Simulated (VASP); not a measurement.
# LiPd (P-6m2) in VASP: a series of runs

LiPd is run at these levels: PBEsol; tasks: single point, relaxation of cell and atoms.

Program: VASP 6.6.1. These are calculated values, not measurements. Logs are shortened: lines on timing, memory, paths and dates and some standing lists are left out, and cuts for length are marked.

## Step 1: The cell of the first run

Symmetry: P-6m2, No. 187, hexagonal system. Conventional cell: a = 2.739 Å, b = 2.739 Å, c = 4.155 Å, α = 90.00°, β = 90.00°, γ = 120.00°. Li (site symmetry -6m2) has 6 Pd at 2.61 Å and 6 Li at 2.74 Å within 3.4 Å. Pd (site symmetry -6m2) has 6 Li at 2.61 Å and 6 Pd at 2.74 Å within 3.4 Å.

## Step 2: Single point, PBEsol

Input file INCAR:

```
SYSTEM = LiPd
PREC = Accurate
ENCUT = 520
EDIFF = 1E-6
ISMEAR = 0
SIGMA = 0.1
LREAL = .FALSE.
LASPH = .TRUE.
NELM = 100
ALGO = Normal
ISIF = 2
LWAVE = .FALSE.
LCHARG = .FALSE.
GGA = PS
NBANDS = 14
```

Input file KPOINTS:

```
Automatic mesh
0
G
  12 12 8
  0 0 0
```

Input file POSCAR:

```
LiPd
1.0
    2.7386010815      0.0000000000      0.0000000000
   -1.3693005408      2.3716981074      0.0000000000
    0.0000000000      0.0000000000      4.1553004853
Li Pd
1 1
Direct
    0.0000000000      0.0000000000      0.0000000000
    0.3333333333      0.6666666667      0.5000000000
```

Potentials or basis: VASP PAW PBE potentials, release 64 (Li_sv, Pd).

Started as:

```sh
> cat potpaw_PBE.64/Li_sv/POTCAR potpaw_PBE.64/Pd/POTCAR > POTCAR
> mpirun -np 1 vasp_std > vasp.out
```

OUTCAR:

```text
SYSTEM = LiPd
   PREC = Accurate
   ENCUT = 520
   EDIFF = 1E-6
   ISMEAR = 0
   LREAL = .FALSE.
   LASPH = .TRUE.
   NELM = 100
   ISIF = 2
   GGA = PS

 ion  position               nearest neighbor table
   1  0.000  0.000  0.000-   2 2.61   2 2.61   2 2.61   2 2.61   2 2.61   2 2.61
   2  0.333  0.667  0.500-   1 2.61   1 2.61   1 2.61   1 2.61   1 2.61   1 2.61

  LATTYP: Found a hexagonal cell.
 ALAT       =     2.7386010815
 C/A-ratio  =     1.5173076916

  Lattice vectors:

 A1 = (   2.7386010815,   0.0000000000,   0.0000000000)
 A2 = (  -1.3693005408,   2.3716981074,   0.0000000000)
 A3 = (   0.0000000000,   0.0000000000,   4.1553004853)

Analysis of symmetry for initial positions (statically):
=====================================================================
 Subroutine PRICEL returns:
 Original cell was already a primitive cell.

 Routine SETGRP: Setting up the symmetry group for a
 hexagonal supercell.

 Subroutine GETGRP returns: Found 12 space group operations
 (whereof 12 operations were pure point group operations)
 out of a pool of 24 trial point group operations.

The static configuration has the point symmetry D_3h.

Analysis of symmetry for dynamics (positions and initial velocities):
=====================================================================
 Subroutine PRICEL returns:
 Original cell was already a primitive cell.

 Routine SETGRP: Setting up the symmetry group for a
 hexagonal supercell.

 Subroutine GETGRP returns: Found 12 space group operations
 (whereof 12 operations were pure point group operations)
 out of a pool of 24 trial point group operations.

The dynamic configuration has the point symmetry D_3h.

 Subroutine INISYM returns: Found 12 space group operations
 (whereof 12 operations are pure point group operations),
 and found     1 'primitive' translations

----------------------------------------------------------------------------------------

                                     Primitive cell

  volume of cell :      26.9892

  direct lattice vectors                    reciprocal lattice vectors
     2.738601082  0.000000000  0.000000000     0.365149932  0.210819412  0.000000000
    -1.369300541  2.371698107  0.000000000     0.000000000  0.421638824  0.000000000
     0.000000000  0.000000000  4.155300485     0.000000000  0.000000000  0.240656483

  length of vectors
     2.738601082  2.738601082  4.155300485     0.421638824  0.421638824  0.240656483

  position of ions in fractional coordinates (direct lattice)
     0.000000000  0.000000000  0.000000000
     0.333333333  0.666666667  0.500000000
[... 89 lines left out ...]
   NUPDOWN=      -1.0000    fix difference up-down
   EMIN   =  10.00;   EMAX   =-10.00  energy-range for DOS
   EFERMI =   0.00;   METHOD = LEGACY
   ISMEAR =     0;   SIGMA  =   0.10  broadening in eV -4-tet -1-fermi 0-gaus
   EFERMI_NEDOS =   21; number of points for ismear=-14 and -15
   IALGO  =     38    algorithm
   IMIX   =      4    mixing-type and parameters
     AMIX     =   0.40;   BMIX     =  1.00
     AMIX_MAG =   1.60;   BMIX_MAG =  1.00
  volume/ion in A,a.u.               =      13.49        91.07
  Fermi-wavevector in a.u.,A,eV,Ry     =   1.283293  2.425072 22.406623  1.646840
  Thomas-Fermi vector in A             =   2.415554
   LORBIT       =      0    0 simple, 1 ext, 2 COOP (PROOUT), +10 PAW based schemes
   GGA     = PS    functional components
   LHFCALC =     F    Hartree Fock is set to
   AEXX    =    0.0000 exact exchange contribution
   IVDW    =     0    specifies the selected vdW correction
   LEPSILON=     F    determine dielectric tensor
   LRPA    =     F    only Hartree local field effects (RPA)
 non-spin polarized calculation
 Gauss-broadening in eV      SIGMA  =   0.10
  energy-cutoff  :      520.00
  volume of cell :       26.99
 maximum number of plane-waves:       738
   NGX = 11   NGY = 11   NGZ = 15

 number of electron      13.0000001 magnetization

 Free energy of the ion-electron system (eV)
  ---------------------------------------------------
  ext. energy  EPLUGINS =         0.00000000
  ---------------------------------------------------
  free energy    TOTEN  =        -8.72997017 eV

  energy without entropy =       -8.72679100  energy(sigma->0) =       -8.72838059

 E-fermi :   6.3714     XC(G=0): -11.0816

 val. band max:        6.3279529132   @ k =   0.1667   0.0833   0.5000
 cond. band min:       6.3766501793   @ k =   0.1667   0.0000   0.3750
 fundamental gap:      0.0486972661
 Fermi energy:         6.3713688035

 k-point     1 :       0.0000    0.0000    0.0000
  band No.  band energies     occupation
      1     -38.6290      2.00000
      2       0.1856      2.00000
      3       2.2695      2.00000
      4       3.6078      2.00000
      5       3.6078      2.00000
      6       5.2170      2.00000
      7       5.2170      2.00000
      8       7.3198      0.00000
      9      13.8641      0.00000
     10      23.0655      0.00000
     11      23.0655      0.00000
     12      23.8091      0.00000
     13      26.7655      0.00000
     14      26.7656      0.00000
[... 377 lines left out ...]
      1     -38.5942      2.00000
      2       1.7035      2.00000
      3       2.7186      2.00000
      4       3.1765      2.00000
      5       4.6842      2.00000
      6       4.8185      2.00000
      7       5.5055      2.00000
      8      10.6368      0.00000
      9      13.7050      0.00000
     10      16.4327      0.00000
     11      18.6116      0.00000
     12      20.4032      0.00000
     13      23.1152      0.00000
     14      25.9598      0.00000

 [... further k-points ...]

------------------------ aborting loop because EDIFF is reached ----------------------------------------

  FORCE on cell =-STRESS in cart. coord.  units (eV):
  Direction    XX          YY          ZZ          XY          YZ          ZX
  --------------------------------------------------------------------------------------
  -------------------------------------------------------------------------------------
  Total       -0.0234097     -0.0234097      0.0076695      0.0000000      0.0000000     -0.0000000
  in kB       -1.3896823     -1.3896823      0.4552863      0.0000000      0.0000000     -0.0000000
  external PRESSURE =      -0.7746928 kB  Pullay stress =       0.0000000 kB

 VOLUME and BASIS-vectors are now :
 -----------------------------------------------------------------------------
  energy-cutoff  :      520.00
  volume of cell :       26.99
      direct lattice vectors                 reciprocal lattice vectors
     2.738601082  0.000000000  0.000000000     0.365149932  0.210819412  0.000000000
    -1.369300541  2.371698107  0.000000000     0.000000000  0.421638824  0.000000000
     0.000000000  0.000000000  4.155300485     0.000000000  0.000000000  0.240656483

 POSITION                                       TOTAL-FORCE (eV/Angst)
 -----------------------------------------------------------------------------------
      0.00000      0.00000      0.00000        -0.000000      0.000000      0.000000
     -0.00000      1.58113      2.07765         0.000000      0.000000      0.000000
 -----------------------------------------------------------------------------------
    total drift:                               -0.000000      0.000000     -0.000000

  FREE ENERGIE OF THE ION-ELECTRON SYSTEM (eV)
  ---------------------------------------------------
  free  energy   TOTEN  =        -8.7299701712 eV

  energy  without entropy=       -8.7267910017  energy(sigma->0) =       -8.72838059
```

OSZICAR:

```text
N       E                     dE             d eps       ncg     rms          rms(c)
DAV:   1     0.521897656546E+02    0.52190E+02   -0.56033E+03  2660   0.869E+02
DAV:   2    -0.772580839116E+01   -0.59916E+02   -0.55877E+02  3242   0.188E+02
DAV:   3    -0.927104249455E+01   -0.15452E+01   -0.15393E+01  3456   0.288E+01
DAV:   4    -0.930103096720E+01   -0.29988E-01   -0.29982E-01  3352   0.425E+00
DAV:   5    -0.930170591995E+01   -0.67495E-03   -0.67494E-03  3448   0.580E-01    0.702E+00
DAV:   6    -0.890532489695E+01    0.39638E+00   -0.62028E+00  3122   0.146E+01    0.307E+00
DAV:   7    -0.874257633848E+01    0.16275E+00   -0.70603E-01  3026   0.538E+00    0.119E+00
DAV:   8    -0.873094395046E+01    0.11632E-01   -0.11792E-02  3406   0.626E-01    0.357E-01
DAV:   9    -0.872992617324E+01    0.10178E-02   -0.46222E-03  3184   0.486E-01    0.851E-02
DAV:  10    -0.872997870791E+01   -0.52535E-04   -0.11432E-04  3142   0.917E-02    0.199E-02
DAV:  11    -0.872997020911E+01    0.84988E-05   -0.47759E-05  3468   0.449E-02    0.374E-03
DAV:  12    -0.872997017121E+01    0.37897E-07   -0.85732E-07  2456   0.695E-03
   1 F= -.87299702E+01 E0= -.87283806E+01  d E =-.317917E-02
```

Run time: 36 s. Hardware: 1 thread of Intel Xeon 8259CL, shared host; peak memory 0.16 GiB.

Results:

| Quantity | Value |
| --- | --- |
| Free energy | -8.7300 eV |
| Band gap on the k mesh | zero (an odd number of electrons rules out a gap without spin polarisation) |

Caveat: the cutoff is under 1.25 times the usual one of these potentials, so pressure, stress and relaxed cells hold a basis-set (Pulay) error; the PAW data sets were made with another functional, which shifts forces and pressure a little.

(Continued in part 2 of 2.)

The gap in the log of VASP goes by the Fermi energy; the results here count the filled bands.